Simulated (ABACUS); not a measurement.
## HfTe2 under changes of volume

One of the cells (32.358 Å³/atom); the others are scaled copies at fixed shape and fractional positions:

```
CELL_PARAMETERS angstrom
3.99240 0.00000 0.00000
-1.99620 3.45752 0.00000
0.00000 0.00000 7.03236
ATOMIC_POSITIONS crystal
Hf 0.00000 0.00000 0.00000
Te 0.66667 0.33333 0.75270
Te 0.33333 0.66667 0.24730
```

The cell is a database's computed one.

| Property | Result |
| --- | --- |
| Program | ABACUS 3.10.1 |
| Functional | PBE |
| Potentials or basis | PseudoDojo NC SR 0.4.1 PBE standard |
| Cutoff | 1361 eV |
| Density cutoff | 5442 eV |
| Basis | DZP LCAO (the cutoffs set its grid) |
| k mesh | 8 × 8 × 4 |
| Occupations | fermi-dirac, width 0.05 eV |
| Spin | no spin polarisation |

| volume (Å³/atom) | energy over the lowest point (meV/atom) | pressure (GPa) | largest force (eV/Å) |
| --- | --- | --- | --- |
| 30.416 | 46.25 | 5.9 | 1.067 |
| 31.063 | 25.61 | 4.3 | 0.805 |
| 31.711 | 11.47 | 2.8 | 0.562 |
| 32.358 | 3.14 | 1.4 | 0.334 |
| 33.005 | 0.00 | 0.2 | 0.122 |
| 33.652 | 1.66 | -0.9 | 0.077 |
| 34.299 | ? | ? | ? |

Question: What does the run at 34.299 Å³/atom give?

Answer: Energy over the lowest point 7.60 meV/atom; pressure -1.9 GPa; largest force 0.264 eV/Å.

Worked out: A Birch-Murnaghan fit of order 3 (a polynomial in V^(-2/3)) to the other rows has its minimum at 33.09 Å³/atom with B0 = V·E''(V) = 59 GPa and B' = 4.3 at fixed shape and positions, which overstates the stiffness. It gives 7.54 meV/atom at 34.299 Å³/atom, against the run's 7.60, and -dE/dV = -1.9 GPa, against -1.9.

Energies are extrapolated to zero smearing.

Caveats: the atomic orbitals were generated for these runs and aren't a published set; this functional lacks dispersion, which binds the layers, so the pressure and a relaxed spacing across them are unreliable; the basis of atomic orbitals isn't converged, which shifts pressures, moduli and gaps; forces of over 1 eV/Å show positions far from the minimum, so gaps and moduli don't describe the material at rest (some runs).

Timing: 7 timed runs behind this (PBE equation of state; inputs of 3 atoms) took 9.6 to 11 s of wall time each (median 10 s), on 4 MPI ranks of Intel Xeon 6975P-C (Granite Rapids). Launch command: `OMP_NUM_THREADS=1 mpirun -np 4 abacus > log`. The hosts were shared with other jobs.
